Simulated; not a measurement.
The system is NiS.

```
Ni S
1.0
     3.42500    0.00000    0.00000
    -1.71250    2.96614    0.00000
     0.00000    0.00000    5.34000
Ni S
2 2
Direct
  0.00000 0.00000 0.50000
  0.00000 0.00000 0.00000
  0.66667 0.33333 0.75000
  0.33333 0.66667 0.25000
```

Base run:

* Program: an electronic-structure code
* Functional: PBEsol
* Potentials or basis: all-electron PAW datasets made for the crystal
* Cutoff: 300 eV (chosen from the basis error)
* k mesh: 9 × 9 × 5
* Occupations: fermi-dirac, width 0.05 eV
* Spin: collinear spin, ferromagnetic start
* Starting moments: [1.0, 1.0, 0.0, 0.0] μB

Its results: pressure -8.4 GPa; net moment 0.00 μB per cell.

Task: The run is repeated on the same cell with these changes: potentials or basis from all-electron PAW datasets made for the crystal to all-electron LAPW, non-relativistic; cutoff from 300 eV (chosen from the basis error) to 245 eV (chosen from the basis error). What comes out?

Result: Pressure -6.8 GPa; net moment 0.00 μB per cell.

Caveats: the starting moments weren't kept.

The runs don't all hold the same shells in valence.

Of two timed runs behind this (PBEsol band structure; inputs of 4 atoms), the shorter took 95 s of wall time and the longer 98 s, on 4 threads of Intel Xeon at 2.5 GHz (Skylake/Cascade Lake). The hosts were shared, and the program was a development build.
